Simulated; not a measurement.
**What is wrong with this input? (CaSn)**

Someone meant to compute CaSn with PBE, plane waves and PAW and wrote this input.

```yaml
crystal:
  lattice:
    - [2.4137587036, -5.7536516561, 0.0]
    - [2.4137587036, 5.7536516561, 0.0]
    - [0.0, 0.0, 4.38320957]
  atoms:
    - { symbol: Ca, position: [0.1333139, 0.8666861, 0.25] }
    - { symbol: Ca, position: [0.8666861, 0.1333139, 0.75] }
    - { symbol: Sn, position: [0.4156536, 0.5843464, 0.25] }
    - { symbol: Sn, position: [0.5843464, 0.4156536, 0.75] }
basis:
  ecutwfc: 420
kpoints:
  mp_grid: { grid: [10, 10, 10] }
hamiltonian:
  xc: pbe
scf:
  occupations: { method: fixed }
output:
  forces: true
  stress: true
  eigenvalues: true
```

The program printed (HF is the Harris–Foulkes energy, dr2 the density residual in eV):

```text
Pseudopotential: Ca, paw, valence charge 10, recommended cutoff 420 eV (normal)
Pseudopotential: Sn, paw, valence charge 14, recommended cutoff 420 eV (normal)
Crystal: 4 atoms, lattice volume = 121.747 Å³
Basis set: ecut = 420 eV, 2373 PW (Γ), exchange–correlation on 90×90×60 points (8 copies of the dense FFT grid, shifted against one another)
Bands: 29, of which v1, the nominal top of the filled ones, is band 24 counted from 1 (23 counted from 0)
Symmetry: 8 space group operations
Space group: Cmcm (ITA 63), of the structure as read, at distance tolerance 5.0e-5 Å
k-points: 186 of 1000
Initial density: superposition of atomic densities, corrected by the library's trained network
SCF iter   1: HF=-15684.661986 eV  Δρ=2.15e-3  dr2=1.24e-2
SCF iter   2: HF=-15684.660567 eV  Δρ=1.33e-3  dr2=4.85e-3
SCF iter   3: HF=-15684.659517 eV  Δρ=2.36e-4  dr2=1.03e-4
SCF iter   4: HF=-15684.659525 eV  Δρ=9.33e-5  dr2=1.90e-5
SCF iter   5: HF=-15684.659548 eV  Δρ=1.92e-5  dr2=6.23e-7
SCF iter   6: F=-15684.659548 eV  HF=-15684.659548 eV  Δρ=6.48e-6  dr2=4.74e-8
SCF 1 converged in 6 iterations: F = -15684.659548 eV  dr2 = 4.74e-8
SCF converged after 6 iterations
Free energy (F): -15684.659548 eV
E sigma→0 (E₀):  -15684.659548 eV
Fermi energy:    8.923864 eV
--- Forces (eV/Å), atoms counted from 1 ---
  atom   1  Ca     0.00000000     0.08917977     0.00000000
  atom   2  Ca    -0.00000000    -0.08917977     0.00000000
  atom   3  Sn    -0.00000000     0.04743005     0.00000000
  atom   4  Sn     0.00000000    -0.04743005     0.00000000
--- Stress (GPa, compression-positive) ---
        1.107758       0.000000      -0.000000
        0.000000      -0.484043       0.000000
       -0.000000       0.000000       0.676579
  P = ⅓ Tr σ = 0.4334 GPa (4.334 kbar)
```

**Question.** What is the cause?
A. Two atoms' positions swapped
B. Fixed occupations on a metal
C. An unconverged density accepted at the iteration limit
D. A functional's name that the program doesn't know
E. No spin polarisation on a magnet

**Answer.** B. Bands cross the Fermi level, so no fixed count of filled bands holds at every k-point. The cure is a smearing.

Mended input, as a difference:

```diff
 scf:
-  occupations: { method: fixed }
+  occupations: { method: gaussian, width: 0.1 }
```

Result of the mended run: a pressure of 0.47 GPa, a largest force of 0.172 eV/Å. The faulty run's energy lay 20.6 meV per atom higher. The faulty run also carried warnings: band overlap at count; metallic iterate.

Of two timed runs behind this (PBE single point; inputs of 4 atoms), the shorter took 8.8 s of wall time and the longer 9.7 s, on 2 threads (processor not recorded). The program was a development build.
